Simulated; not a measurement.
**Ca₂MgWO₆ — 17O NMR of the central transition**

Cell: a COD entry, its atoms then relaxed with PBE in this cell.

```cif
data_Ca2MgWO6
_symmetry_space_group_name_H-M 'P2_1/c'
_symmetry_Int_Tables_number 14
_cell_length_a 5.4199
_cell_length_b 5.5479
_cell_length_c 9.4211
_cell_angle_alpha 90.000
_cell_angle_beta 125.028
_cell_angle_gamma 90.000
loop_
_atom_site_label
_atom_site_type_symbol
_atom_site_symmetry_multiplicity
_atom_site_Wyckoff_symbol
_atom_site_fract_x
_atom_site_fract_y
_atom_site_fract_z
Ca Ca 4 e 0.7640 0.9496 0.7523
Mg Mg 2 c 0.0000 0.5000 0.0000
W W 2 b 0.5000 0.0000 0.0000
O9 O 4 e 0.1682 0.1958 0.9550
O13 O 4 e 0.2575 0.7149 0.9494
O17 O 4 e 0.6493 0.9717 0.2407
```

One atom of each set is listed.

The numbers come from a DFT calculation (PBE, plane waves and PAW, scalar-relativistic, 420 eV cutoff, Γ-centred 5×4×3 k-points, Fermi–Dirac smearing 0.02 eV).

17O has I = 5/2 and Q = -25.58 mb (Pyykkö 2018); at 11.7 T its Larmor frequency is ν₀ = 67.6 MHz. Only the quadrupole interaction is simulated: positions count from each site's isotropic chemical shift, and J coupling is left out, as are shift anisotropy and dipolar coupling, which fast spinning averages.

Problem. Give C_Q, η, the quadrupolar product P_Q = |C_Q|(1 + η²/3)^½, the second-order isotropic shift and the breadth of the pattern (fast magic-angle spinning) for each O site.

Solution. 

```csv
site,first shell,C_Q (MHz),η,P_Q (MHz),δ_QIS (ppm),breadth (kHz)
O9,"1 W at 1.93 Å, 1 Mg at 2.07 Å, 1 Ca at 2.35 Å; also 2 Ca at 2.60–2.69 Å",0.800,0.37,0.818,-0.879,0.137
O13,"1 W at 1.93 Å, 1 Mg at 2.09 Å, 1 Ca at 2.35 Å; also 2 Ca at 2.57–2.74 Å",0.906,0.46,0.938,-1.16,0.181
O17,"1 W at 1.93 Å, 1 Mg at 2.07 Å, 2 Ca at 2.32–2.41 Å; also 2 Ca at 3.17–3.26 Å",-0.666,0.72,0.721,-0.684,0.106
```

δ_QIS = −(ν_Q²/30ν₀²)[I(I+1) − 3/4](1 + η²/3) × 10⁶ ppm with ν_Q = 3|C_Q|/[2I(2I−1)]; it falls as 1/B₀² in ppm, and the breadth as 1/B₀ in kHz.

Without spin–orbit coupling the gradients at and beside W can be off by some per cent, at some sites by more.

The relaxation (4 steps) took 4.1 min of wall time (4 min of CPU time) and 0.89 GiB at its peak, on 1 thread of AMD EPYC 7R43 64-Core Processor (Zen 3) (x86_64; 48 cores open to the job, memory cap 3.0 GiB, no GPU), a shared host with a load of 1.0 a core.
